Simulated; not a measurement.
**LaNiO3: single point with PBE**

The system is LaNiO3.

```
La Ni O
1.0
     3.85700    0.00000    0.00000
     0.00000    3.85700    0.00000
     0.00000    0.00000    3.85700
La Ni O
1 1 3
Direct
  0.49169 0.50941 0.49548
  0.99902 0.99656 0.99080
  0.99566 0.00632 0.50151
  0.00636 0.49415 0.99234
  0.49466 0.99159 0.00707
```

The cell comes from a database or a generator and needn't be the stable form of this composition.

The cell isn't the ideal one: atoms moved at random, drawn with an rms of 0.05 Å.

```yaml
Program: an electronic-structure code
Task: single point
Functional: PBE
Potentials_or_basis: built-in PAW
Cutoff: "420 eV (not typed: the program's choice for these potentials)"
k_mesh: 7 × 7 × 7
Occupations: fermi-dirac, width 0.05 eV
Spin: collinear spin, ferromagnetic start
Starting_moments: "[0.0, 1.0, 0.0, 0.0, 0.0] μB"
```

```yaml
Pressure: -2.7 GPa
Largest_force: 0.499 eV/Å
Band_gap_on_the_k_mesh: none (metal or under the smearing width)
Net_moment: 0.00 μB per cell
Absolute_moment: 0.00 μB per cell
```

Forces on the atoms (eV/Å):
```
La   0.047 -0.141 -0.030
Ni  -0.217  0.026  0.448
O   -0.036 -0.076 -0.448
O   -0.056  0.234  0.034
O    0.263 -0.042 -0.004
```

Stress tensor (GPa, compression positive):
```
-3.00 -0.01  0.01
-0.01 -2.69 -0.05
 0.01 -0.05 -2.41
```

Levels at points of the mesh, in eV from the Fermi level:
Spin up:
```csv
k point,band 21,band 22,band 23,band 24,band 25,band 26
"(0.00, 0.00, 0.00)",-1.46,-1.26,-1.19,-1.13,-0.95,2.57
```
Spin down:
```
           k point  band 19  band 20  band 21  band 22  band 23  band 24  band 25  band 26  band 27  band 28
(0.00, 0.00, 0.00)    -2.11    -2.06    -1.46    -1.26    -1.19    -1.13    -0.95     2.57     2.59     3.40
```

Run time: 2.3 min on 2 threads of Arm Neoverse V1 (shared host), peak memory 0.76 GiB.

Caveat: the pressure holds a Pulay correction of +0.7 GPa for the finite cutoff; semilocal functionals often make such compounds metallic where correlation or magnetic order opens a gap, which also shifts bond lengths; the starting moments weren't kept. The run has no spin-orbit coupling, so splittings on La are missing.
